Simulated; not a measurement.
Equilibrium volume of HfRu by functional

```yaml
crystal:
  lattice:
    - [3.22500, 0.00000, 0.00000]
    - [0.00000, 3.22500, 0.00000]
    - [0.00000, 0.00000, 3.22500]
  atoms:
    - { symbol: Hf, position: [0.00000, 0.00000, 0.00000] }
    - { symbol: Ru, position: [0.50000, 0.50000, 0.50000] }
```

The conventional cell has a = 3.225 Å, b = 3.225 Å, c = 3.225 Å, α = 90.00°, β = 90.00°, γ = 90.00°. Hf (atom 1) has 8 Ru at 2.79 Å as nearest neighbours. Ru (atom 2) has 8 Hf at 2.79 Å as nearest neighbours.

The cell is COD entry 1523508, as deposited and not checked against the literature; nothing was relaxed.

No spin–orbit coupling, which matters for the heavy atoms here.

All-electron LAPW, scalar-relativistic.

Sampling and basis: a Γ-centred 11×11×11 k mesh, Fermi–Dirac smearing of 0.08 eV, basis error target 0.5 meV/atom, no spin polarisation.

With PBE, a Birch–Murnaghan fit over five volumes gives V0 = 17.14 Å³/atom, B0 = 195.4 GPa and B0′ = 4.05. At the listed cell (16.77 Å³/atom) the functionals give these pressures:

```json
{"functional": "PBE", "P (GPa)": "4.42"}
{"functional": "LDA", "P (GPa)": "-8.23"}
{"functional": "PBEsol", "P (GPa)": "-3.03"}
{"functional": "r²SCAN", "P (GPa)": "1.13"}
```

Taking the stiffness at this cell, B = B0 + B0′P = 213.3 GPa, to hold for all functionals, estimate each one's zero-pressure volume for this shape.

Murnaghan's form from the cell, V0 = V (1 − B0′P/B)^(−1/B0′), gives LDA 16.18, PBEsol 16.54, r²SCAN 16.86 Å³/atom, against 17.14 for PBE; in length, LDA -1.9 %, PBEsol -1.2 %, r²SCAN -0.5 % from PBE. Each functional's own stiffness differs, by 20 to 30 % at times, and the shifts of volume are uncertain by as much.

A second PBEsol run at V/V(cell) = 1.04 gives -10.23 GPa. Use both PBEsol points to improve its estimate.

The mean modulus over that step is −ΔP/Δln V = 184 GPa. A Murnaghan curve with the same B0′ through both points has B0 = 211 GPa and V0 = 16.52 Å³/atom, which confirms the first estimate of 16.54.

A second r²SCAN run at V/V(cell) = 1.04 gives -6.61 GPa. Use both r²SCAN points to improve its estimate.

The mean modulus over that step is −ΔP/Δln V = 197 GPa. A Murnaghan curve with the same B0′ through both points has B0 = 209 GPa and V0 = 16.86 Å³/atom, which confirms the first estimate of 16.86.

Time and hardware: 10 timed runs behind this (inputs of 2 atoms) needed 9.8 to 44 s of wall time each (median 24 s), on one thread of AMD EPYC 9R45 (Zen 5), where recorded. Some hosts were shared, and the program was a development build.
